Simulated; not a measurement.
## CrTe2 under changes of volume

One of the cells (26.710 Å³/atom); the others are scaled copies at fixed shape and fractional positions:

```
CELL_PARAMETERS angstrom
3.86326 0.00000 0.00000
-1.93163 3.34568 0.00000
0.00000 0.00000 6.19955
ATOMIC_POSITIONS crystal
Te 0.66667 0.33333 0.74788
Te 0.33333 0.66667 0.25212
Cr 0.00000 0.00000 0.50000
```

The cell is a database's computed one.

- Program: an electronic-structure code
- Functional: r2SCAN
- Potentials or basis: all-electron LAPW, scalar-relativistic
- Cutoff: 238 eV (chosen from the basis error)
- Basis error allowed: 0.002 eV/atom
- k mesh: 8 × 8 × 5
- Occupations: fermi-dirac, width 0.05 eV
- Spin: collinear spin, ferromagnetic start
- Starting moments: [0.0, 0.0, 3.0] μB

| volume (Å³/atom) | energy over the lowest point (meV/atom) | pressure (GPa) | largest force (eV/Å) |
| --- | --- | --- | --- |
| 25.108 | ? | ? | ? |
| 25.642 | 8.57 | 2.7 | 0.246 |
| 26.176 | 2.07 | 1.3 | 0.091 |
| 26.710 | 0.00 | 0.0 | 0.052 |
| 27.244 | 1.85 | -1.1 | 0.182 |
| 27.779 | 7.22 | -2.1 | 0.303 |
| 28.313 | 15.71 | -3.0 | 0.413 |

What does the run at 25.108 Å³/atom give?

Energy over the lowest point 20.02 meV/atom; pressure 4.2 GPa; largest force 0.414 eV/Å.

Worked out: A Birch-Murnaghan fit of order 3 (a polynomial in V^(-2/3)) to the other rows has its minimum at 26.72 Å³/atom with B0 = V·E''(V) = 59 GPa and B' = 4.8 at fixed shape and positions, which overstates the stiffness. It gives 20.02 meV/atom at 25.108 Å³/atom, against the run's 20.02, and -dE/dV = 4.2 GPa, against 4.2.

Energies are extrapolated to zero smearing.

Caveats: a cell with one magnetic atom can't hold antiferromagnetic order, which such compounds often take.

Time and hardware: 7 timed runs behind this (r2SCAN single point; inputs of 3 atoms) took 32 to 35 s of wall time each (median 34 s), on 4 threads of Arm Neoverse V1. Launch command: `dft run input.yaml --threads 4 --pin off --max-ram 12288MiB --backend cpu --events-out ev --progress --plain --runs-dir out`. The hosts were shared, so the times are rough. The program was a development build.
